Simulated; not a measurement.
**What spin–orbit coupling does to the bands of CdAg**

```
Cd Ag
1.0
     3.35272    0.00000    0.00000
     0.00000    3.35272    0.00000
     0.00000    0.00000    3.35272
Cd Ag
1 1
Cartesian
  1.6764 1.6764 1.6764
  0.0000 0.0000 0.0000
```

Atoms are numbered in the order listed.

Structure from Materials Project entry mp-2642 (possibly hypothetical), not relaxed further.

Levels of theory: DFT, PBE, all-electron LAPW, scalar-relativistic; DFT, PBE, all-electron LAPW, Dirac equation with spin-orbit coupling.

Sampling and basis: a Γ-centred 11×11×11 k mesh, Fermi–Dirac smearing of 0.05 eV, basis error target 1 meV/atom, no spin polarisation.

Levels between -8 and 4 eV, each run counted from its own valence-band top where it has a gap, else its Fermi level. Scalar levels are listed once for both spins; with the coupling every spinor state is counted. Levels near the edges of the range can cross them.

At Γ (0.000, 0.000, 0.000) the scalar-relativistic levels are -5.11 (×2), -4.25 (×3). What are they with spin–orbit coupling?

-5.17 (×4), -4.30 (×4), -4.00 (×2).

At X (0.000, 0.500, 0.000) the scalar-relativistic levels are -5.85, -5.32, -4.88 (×2), -4.60, -4.40, -2.81. What are they with spin–orbit coupling?

-5.88 (×2), -5.43 (×2), -4.99 (×2), -4.75 (×2), -4.59 (×2), -4.32 (×2), -2.78 (×2).

At M (0.500, 0.500, 0.000) the scalar-relativistic levels are -5.85, -4.84, -4.35 (×2), -4.00, -1.33 (×2), 1.36, 1.84. What are they with spin–orbit coupling?

-5.87 (×2), -4.95 (×2), -4.33 (×2), -4.32 (×2), -3.91 (×2), -1.36 (×2), -1.33 (×2), 1.38 (×2), 1.85 (×2).

Cost: of two timed runs behind this (inputs of 2 atoms), the shorter took 29 s of wall time and the longer 4.5 min, on one thread of Arm Neoverse N1. Launch command: `dft run input.yaml --threads 1 --pin off --max-ram 2048MiB --backend cpu --events-out ev --progress --plain --runs-dir out`. The hosts were shared, so the times are rough. The program was a development build.
